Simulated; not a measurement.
LaSb:

```
La Sb
1.0
     0.00000    3.24500    3.24500
     3.24500    0.00000    3.24500
     3.24500    3.24500    0.00000
La Sb
1 1
Direct
  0.00000 0.00000 0.00000
  0.50000 0.50000 0.50000
```

Base run:

- Program: an electronic-structure code
- Functional: r2SCAN50
- Potentials or basis: built-in PAW
- Cutoff: 500 eV (not typed: the program's choice for these potentials)
- k mesh: 4 × 4 × 4
- Occupations: fermi-dirac, width 0.05 eV
- Spin: no spin polarisation

Its results: band gap on the k mesh 1.23 eV, indirect (least direct gap 2.20 eV); pressure 2.0 GPa.

Question: The run is repeated on the same cell with these changes: functional from r2SCAN50 to B3LYP; cutoff from 500 eV (not typed: the program's choice for these potentials) to 420 eV (not typed: the program's choice for these potentials). What comes out?

Answer: Band gap on the k mesh none (metal or under the smearing width); pressure 3.8 GPa.

Caveats: some runs use coarse meshes; the magnetic or orbital state may not be the lowest; the PAW data sets come from PBE, with cores solved anew for the run's functional, which leaves a small shift of forces and pressure; the thresholds are loose for stress; spin-orbit coupling is left out, which moves the levels of the heavy elements (some runs).

A k mesh can miss the band edges.

Wall times with 2 atoms in the input: B3LYP single point, 21 s; r2SCAN50 single point, 64 s. They ran on one NVIDIA H100 GPU, with 2 threads of AMD EPYC 7R13 (Zen 3). The times give a sense of scale, and aren't a controlled comparison. The hosts were shared, so the times are rough. The program was a development build.
